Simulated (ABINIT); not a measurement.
The system is ZrO2.

```
Zr O
1.0
     0.00000    2.54507    2.54507
     2.54507    0.00000    2.54507
     2.54507    2.54507    0.00000
Zr O
1 2
Cartesian
  0.0000 0.0000 0.0000
  3.8176 3.8176 3.8176
  1.2725 1.2725 1.2725
```

Measurements of this composition are mostly on another form, of space group No. 14.

Base run:

| Property | Result |
| --- | --- |
| Program | ABINIT 10.8.3 (patched build) |
| Functional | PBE |
| Potentials or basis | JTH PAW PBE v2.0 |
| Cutoff | 626 eV |
| k mesh | 9 × 9 × 9 |
| Occupations | fermi-dirac, width 0.05 eV |
| Spin | no spin polarisation |
| Hubbard terms | Zr d U = 2 eV |

Its results: band gap on the k mesh 3.76 eV, indirect (least direct gap 4.17 eV); pressure 5.5 GPa.

The run is repeated on the same cell with these changes: hubbard terms from Zr d U = 2 eV to Zr d U = 4 eV. What comes out?

Band gap on the k mesh 4.12 eV, indirect (least direct gap 4.38 eV); pressure 8.1 GPa.

Caveats: an odd mesh through Γ misses points on the zone boundary, where band edges often lie.

Timing: two timed runs behind this (PBE+U single point; inputs of 3 atoms) took 25 s of wall time each, on one thread of AMD EPYC 7R43 (Zen 3). Launch command: `abinit run.abi > log 2>&1`. The hosts were shared with other jobs, which can slow a run.
